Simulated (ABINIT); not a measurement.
# NbB2 (P6/mmm) in ABINIT: notebook, part 2 of 3

ABINIT 10.8.3 (patched build). The steps go on from the part before.

## Step 3: Band structure, WC, spin-orbit coupling, no magnetisation

Contents of run.abi:

```
# Datasets: ground state, then fixed potential
ndtset 2

# Pseudopotentials
pp_dirpath "./"
pseudos "Nb.GGA_PBE-JTH.xml, B.GGA_PBE-JTH.xml"

# Structure
acell 3.086 3.086 3.306 Angstrom
rprim
     1.0000000000     0.0000000000     0.0000000000
    -0.5000000000     0.8660254038     0.0000000000
     0.0000000000     0.0000000000     1.0000000000
ntypat 2
znucl 41 5
natom 3
typat 1 2 2
xred
     0.0000000000     0.0000000000     0.0000000000
     0.6666666667     0.3333333333     0.5000000000
     0.3333333333     0.6666666667     0.5000000000

# Plane-wave basis
ecut 16.0
pawecutdg 32.0

# Exchange and correlation
ixc 23

# Bands and occupations
occopt 3
tsmear 0.05 eV

# Spin
nspinor 2
nspden 1
pawspnorb 1

# SCF cycle
nstep 100

# Output
iomode 3
prtwf 0
prteig 0
prtebands 0
prtden1 1

# Dataset 1
kptopt1 4
ngkpt1 10 10 8
nshiftk1 1
shiftk1 0.0 0.0 0.0
nband1 28
tolvrs1 1.0e-9

# Dataset 2: bands along G-M-K-G-A-L-H-A
iscf2 -2
getden2 1
nband2 40
nbdbuf2 8
tolwfr2 1.0e-11
kptopt2 -7
ndivsm2 6
prteig2 1
kptbounds2
     0.0000000000     0.0000000000     0.0000000000
     0.5000000000     0.0000000000     0.0000000000
     0.3333333333     0.3333333333     0.0000000000
     0.0000000000     0.0000000000     0.0000000000
     0.0000000000     0.0000000000     0.5000000000
     0.5000000000     0.0000000000     0.5000000000
     0.3333333333     0.3333333333     0.5000000000
     0.0000000000     0.0000000000     0.5000000000
```

Potentials or basis: JTH PAW PBE v2.0.

Launch:

```bash
abinit run.abi > log 2>&1
```

run.abo:

```text
.Version 10.8.3 of ABINIT
 DATASET    1 : space group P6 2 2 (#177); Bravais hP (primitive hexag.)
================================================================================
 Values of the parameters that define the memory need for DATASET  1.
     intxc =       0    ionmov =       0      iscf =      17    lmnmax =      18
     lnmax =       6     mgfft =      24  mpssoang =       3    mqgrid =    3001
     natom =       3  nloc_mem =       2    nspden =       1   nspinor =       2
    nsppol =       1      nsym =      12    n1xccc =       1    ntypat =       2
    occopt =       3   xclevel =       2
       mpw =         572          nfft =       13824          nkpt =          82
 PAW method is used; the additional fine FFT grid is defined by:
   mgfftf=        32    nfftf =     28800
================================================================================
================================================================================

 DATASET    2 : space group P6 2 2 (#177); Bravais hP (primitive hexag.)
[... 1621 lines left out ...]

== END DATASET(S) ==============================================================
================================================================================

 -outvars: echo values of variables after computation  --------
            acell      5.8316948246E+00  5.8316948246E+00  6.2474345723E+00 Bohr
           etotal1    -6.3368663401E+01
            fcart1    -3.8477168076E-30 -2.2214803346E-30 -0.0000000000E+00
                       7.6954336151E-30  4.4429606691E-30 -0.0000000000E+00
                      -3.8477168076E-30 -2.2214803346E-30 -0.0000000000E+00
            rprim      1.0000000000E+00  0.0000000000E+00  0.0000000000E+00
                      -5.0000000000E-01  8.6602540380E-01  0.0000000000E+00
                       0.0000000000E+00  0.0000000000E+00  1.0000000000E+00
           strten1    -5.5776910995E-05 -5.5776911478E-05 -5.2639725041E-06
                       0.0000000000E+00  0.0000000000E+00  0.0000000000E+00
           xangst      0.0000000000E+00  0.0000000000E+00  0.0000000000E+00
                       1.5430000000E+00  8.9085146538E-01  1.6530000000E+00
                       1.1343483648E-17  1.7817029308E+00  1.6530000000E+00
             xred      0.0000000000E+00  0.0000000000E+00  0.0000000000E+00
                       6.6666666667E-01  3.3333333333E-01  5.0000000000E-01
                       3.3333333333E-01  6.6666666667E-01  5.0000000000E-01
 Calculation completed.
```

Run time: 1.7 min. Hardware: 1 thread of Arm Neoverse V2, shared host; peak memory 0.14 GiB.

Results:

* Free energy: -1724.3492 eV
* Pressure: 1.1 GPa
* Band gap on the k mesh: none (metal or under the smearing width)

Levels at the corners of the path, in eV from the Fermi level:
| point | band 15 | band 16 | band 17 | band 18 | band 19 | band 20 | band 21 | band 22 |
| --- | --- | --- | --- | --- | --- | --- | --- | --- |
| Γ | -4.29 | -4.29 | -3.14 | -3.14 | 1.27 | 1.27 | 1.35 | 1.35 |
| M | -4.49 | -4.49 | -4.23 | -4.23 | 0.36 | 0.36 | 1.78 | 1.78 |
| K | -3.81 | -3.81 | -3.78 | -3.78 | 0.02 | 0.02 | 0.12 | 0.12 |
| Γ | -4.29 | -4.29 | -3.14 | -3.14 | 1.27 | 1.27 | 1.35 | 1.35 |
| A | -1.94 | -1.94 | -1.77 | -1.77 | -1.72 | -1.72 | -1.21 | -1.21 |
| L | -5.84 | -5.84 | -3.36 | -3.36 | 2.19 | 2.19 | 3.03 | 3.03 |
| H | -4.35 | -4.35 | -4.25 | -4.25 | 2.27 | 2.27 | 4.70 | 4.70 |
| A | -1.94 | -1.94 | -1.77 | -1.77 | -1.72 | -1.72 | -1.21 | -1.21 |

Caveat: the PAW data sets were made with another functional, which shifts forces and pressure a little; the atomic spheres overlap.

## Step 4: Equation of state, LDA

Contents of run.abi:

```
# Datasets: one volume each
ndtset 7
getwfk -1
scalecart1 3*0.9795861087
scalecart2 3*0.9864848297
scalecart3 3*0.9932883884
scalecart4 3*1.0000000000
scalecart5 3*1.0066227096
scalecart6 3*1.0131594038
scalecart7 3*1.0196128224

# Pseudopotentials
pp_dirpath "./"
pseudos "Nb.LDA_PW-JTH.xml, B.LDA_PW-JTH.xml"

# Structure
acell 3*1.0
rprim
     5.8316948206     0.0000000000     0.0000000000
    -2.9158474103     5.0503958618     0.0000000000
     0.0000000000     0.0000000000     6.2474345680
ntypat 2
znucl 41 5
natom 3
typat 1 2 2
xred
     0.0000000000     0.0000000000     0.0000000000
     0.6666666667     0.3333333333     0.5000000000
     0.3333333333     0.6666666667     0.5000000000

# Plane-wave basis
ecut 21.0
pawecutdg 42.0
pawovlp 30

# k points
kptopt 1
ngkpt 10 10 8
nshiftk 1
shiftk 0.0 0.0 0.0

# Exchange and correlation
ixc 7

# Bands and occupations
nband 14
occopt 3
tsmear 0.00183747

# SCF cycle
nstep 100
tolvrs 1.0e-9

# Output
iomode 3
prtwf 1
prtden 0
prteig 0
prtebands 0
enunit 2
```

Potentials or basis: JTH PAW LDA v2.0.

Launch:

```bash
abinit run.abi > log 2>&1
```

run.abo:

```text
.Version 10.8.3 of ABINIT
 DATASET    1 : space group P6/m m m (#191); Bravais hP (primitive hexag.)
================================================================================
 Values of the parameters that define the memory need for DATASET  1.
     intxc =       0    ionmov =       0      iscf =      17    lmnmax =      18
     lnmax =       6     mgfft =      27  mpssoang =       3    mqgrid =    3001
     natom =       3  nloc_mem =       2    nspden =       1   nspinor =       1
    nsppol =       1      nsym =      24    n1xccc =       1    ntypat =       2
    occopt =       3   xclevel =       1
       mpw =         807          nfft =       15552          nkpt =          70
 PAW method is used; the additional fine FFT grid is defined by:
   mgfftf=        36    nfftf =     46656
================================================================================
================================================================================
[... 71 lines left out ...]
 DATASET    7 : space group P6/m m m (#191); Bravais hP (primitive hexag.)
================================================================================
 Values of the parameters that define the memory need for DATASET  7.
     intxc =       0    ionmov =       0      iscf =      17    lmnmax =      18
     lnmax =       6     mgfft =      30  mpssoang =       3    mqgrid =    3001
     natom =       3  nloc_mem =       2    nspden =       1   nspinor =       1
    nsppol =       1      nsym =      24    n1xccc =       1    ntypat =       2
    occopt =       3   xclevel =       1
       mpw =         916          nfft =       21870          nkpt =          70
 PAW method is used; the additional fine FFT grid is defined by:
   mgfftf=        40    nfftf =     51840
================================================================================
================================================================================

--------------------------------------------------------------------------------
------------- Echo of variables that govern the present computation ------------
--------------------------------------------------------------------------------
 -outvars: echo values of preprocessed input variables --------
            acell      1.0000000000E+00  1.0000000000E+00  1.0000000000E+00 Bohr
              amu      9.29063800E+01  1.08110000E+01
             ecut      2.10000000E+01 Hartree
           enunit           2
           getwfk          -1
                       outvar_i_n : Printing only first  50 k-points.
              ixc           7
           jdtset        1    2    3    4    5    6    7
                       outvar_i_n : Printing only first  50 k-points.
         kptrlatt       10    0    0      0   10    0      0    0    8
          kptrlen1     4.89592009E+01
          kptrlen2     4.93039954E+01
          kptrlen3     4.96440337E+01
          kptrlen4     4.99794765E+01
          kptrlen5     5.03104761E+01
          kptrlen6     5.06371767E+01
          kptrlen7     5.09597151E+01
            natom           3
            nband          14
           ndtset           7
            ngfft1         24      24      27
            ngfft2         24      24      27
            ngfft3         24      24      27
            ngfft4         27      27      27
            ngfft5         27      27      27
            ngfft6         27      27      30
            ngfft7         27      27      30
          ngfftdg1         36      36      36
          ngfftdg2         36      36      36
          ngfftdg3         36      36      40
[... 56 lines left out ...]
                       1.2258025818E-16  1.7935026306E+00  1.6639473378E+00
           xangst6     0.0000000000E+00  0.0000000000E+00  0.0000000000E+00
                       1.5633049590E+00  9.0257453891E-01  1.6747524933E+00
[... 10 lines left out ...]
            xcart3     0.0000000000E+00  0.0000000000E+00  0.0000000000E+00
                       2.8962773750E+00  1.6721665221E+00  3.1027521068E+00
                       6.3876991660E-17  3.3443330442E+00  3.1027521068E+00
            xcart4     0.0000000000E+00  0.0000000000E+00  0.0000000000E+00
                       2.9158474103E+00  1.6834652873E+00  3.1237172840E+00
                       5.8807334110E-17  3.3669305745E+00  3.1237172840E+00
            xcart5     0.0000000000E+00  0.0000000000E+00  0.0000000000E+00
                       2.9351582209E+00  1.6946143890E+00  3.1444047564E+00
                       2.3164311640E-16  3.3892287780E+00  3.1444047564E+00
            xcart6     0.0000000000E+00  0.0000000000E+00  0.0000000000E+00
                       2.9542182238E+00  1.7056186868E+00  3.1648235411E+00
                       4.8867296634E-17  3.4112373735E+00  3.1648235411E+00
            xcart7     0.0000000000E+00  0.0000000000E+00  0.0000000000E+00
                       2.9730354077E+00  1.7164827930E+00  3.1849821963E+00
                       3.7406590304E-16  3.4329655859E+00  3.1849821963E+00
             xred      0.0000000000E+00  0.0000000000E+00  0.0000000000E+00
                       6.6666666667E-01  3.3333333333E-01  5.0000000000E-01
                       3.3333333333E-01  6.6666666667E-01  5.0000000000E-01
            znucl       41.00000    5.00000

================================================================================

 chkinp: Checking input parameters for consistency, jdtset=   1.

 chkinp: Checking input parameters for consistency, jdtset=   2.
[... 40 lines left out ...]
 getcut: wavevector=  0.0000  0.0000  0.0000  ngfft=  36  36  36
         ecut(hartree)=     42.000   => boxcut(ratio)=   2.01636

--- Pseudopotential description ------------------------------------------------
- pspini: atom type   1  psp file is ./Nb.LDA_PW-JTH.xml
 Pseudopotential format is: paw10
 basis_size (lnmax)=  6 (lmn_size= 18), orbitals=   0   0   1   1   2   2
 Spheres core radius: rc_sph= 2.22094190
 Shapefunction is BESSEL type: shapef(r,l)=aa(1,l)*jl(q(1,l)*r)+aa(2,l)*jl(q(2,l)*r)
 Radius for shape functions =  1.90969629
 Compensation charge density is not taken into account in XC energy/potential

- pspini: atom type   2  psp file is ./B.LDA_PW-JTH.xml
 Pseudopotential format is: paw10
 basis_size (lnmax)=  4 (lmn_size=  8), orbitals=   0   0   1   1
 Spheres core radius: rc_sph= 1.70616958
 Shapefunction is SIN type: shapef(r)=[sin(pi*r/rshp)/(pi*r/rshp)]**2
 Radius for shape functions =  1.40269776
 Compensation charge density is not taken into account in XC energy/potential

   4.47032233E+02                                ecore*ucvol(ha*bohr**3)
--------------------------------------------------------------------------------

[... 1345 lines left out ...]
-Cartesian components of stress tensor (GPa)         [Pressure= -2.0806E+01 GPa]
- sigma(1 1)=  2.10655809E+01  sigma(3 2)=  0.00000000E+00
- sigma(2 2)=  2.10655809E+01  sigma(3 1)=  0.00000000E+00
- sigma(3 3)=  2.02872826E+01  sigma(2 1)=  0.00000000E+00

== END DATASET(S) ==============================================================
================================================================================

 -outvars: echo values of variables after computation  --------
            acell      1.0000000000E+00  1.0000000000E+00  1.0000000000E+00 Bohr
           etotal1    -6.3564666024E+01
           etotal2    -6.3566116282E+01
           etotal3    -6.3566668929E+01
           etotal4    -6.3566401898E+01
           etotal5    -6.3565399405E+01
           etotal6    -6.3563731854E+01
           etotal7    -6.3561462460E+01
            fcart1     1.9639502725E-30 -3.4016616554E-30 -0.0000000000E+00
                      -9.8197513623E-31  1.7008308277E-30 -0.0000000000E+00
                      -9.8197513623E-31  1.7008308277E-30 -0.0000000000E+00
            fcart2    -0.0000000000E+00  4.5038307113E-30 -0.0000000000E+00
                      -5.8506477155E-30  1.1259576778E-29 -0.0000000000E+00
                       5.8506477155E-30 -1.5763407489E-29 -0.0000000000E+00
            fcart3    -0.0000000000E+00 -0.0000000000E+00 -0.0000000000E+00
                      -2.9052867640E-30  1.6773680952E-30 -0.0000000000E+00
                       2.9052867640E-30 -1.6773680952E-30 -0.0000000000E+00
            fcart4    -9.6192920254E-31 -5.5537008402E-31 -0.0000000000E+00
[... 52 lines left out ...]
           xangst3     0.0000000000E+00  0.0000000000E+00  0.0000000000E+00
                       1.5326439823E+00  8.8487241574E-01  1.6419057049E+00
                       3.3802248264E-17  1.7697448315E+00  1.6419057049E+00
           xangst4     0.0000000000E+00  0.0000000000E+00  0.0000000000E+00
                       1.5429999990E+00  8.9085146476E-01  1.6529999989E+00
                       3.1119501024E-17  1.7817029295E+00  1.6529999989E+00
           xangst5     0.0000000000E+00  0.0000000000E+00  0.0000000000E+00
                       1.5532188399E+00  8.9675131531E-01  1.6639473378E+00
                       1.2258025818E-16  1.7935026306E+00  1.6639473378E+00
           xangst6     0.0000000000E+00  0.0000000000E+00  0.0000000000E+00
                       1.5633049590E+00  9.0257453891E-01  1.6747524933E+00
                       2.5859459719E-17  1.8051490778E+00  1.6747524933E+00
           xangst7     0.0000000000E+00  0.0000000000E+00  0.0000000000E+00
                       1.5732625839E+00  9.0832357633E-01  1.6854199943E+00
                       1.9794715113E-16  1.8166471527E+00  1.6854199943E+00
             xred      0.0000000000E+00  0.0000000000E+00  0.0000000000E+00
                       6.6666666667E-01  3.3333333333E-01  5.0000000000E-01
                       3.3333333333E-01  6.6666666667E-01  5.0000000000E-01
 Calculation completed.
```

Run time: 1.9 min. Hardware: 1 thread of Arm Neoverse V2, shared host; peak memory 0.13 GiB.

Results:

| Property | Result |
| --- | --- |
| Equilibrium volume | 8.94 Å³/atom |
| Bulk modulus at fixed shape and positions | 315 GPa |
| Pressure derivative of the bulk modulus | 4.0 |

Energy against volume, from the lowest point:
```tsv
volume (Å³/atom)	energy (meV/atom)
8.543	18.17
8.725	5.01
8.907	0.00
9.089	2.42
9.271	11.52
9.452	26.64
9.634	47.23
```

Caveat: pressures at fixed basis lie under the slope of the energies; the cell was scaled at fixed shape and fractional positions, which overstates the stiffness of a crystal with free parameters, most of all of layers and chains; the atomic spheres overlap.

[end of part 2 of 3]
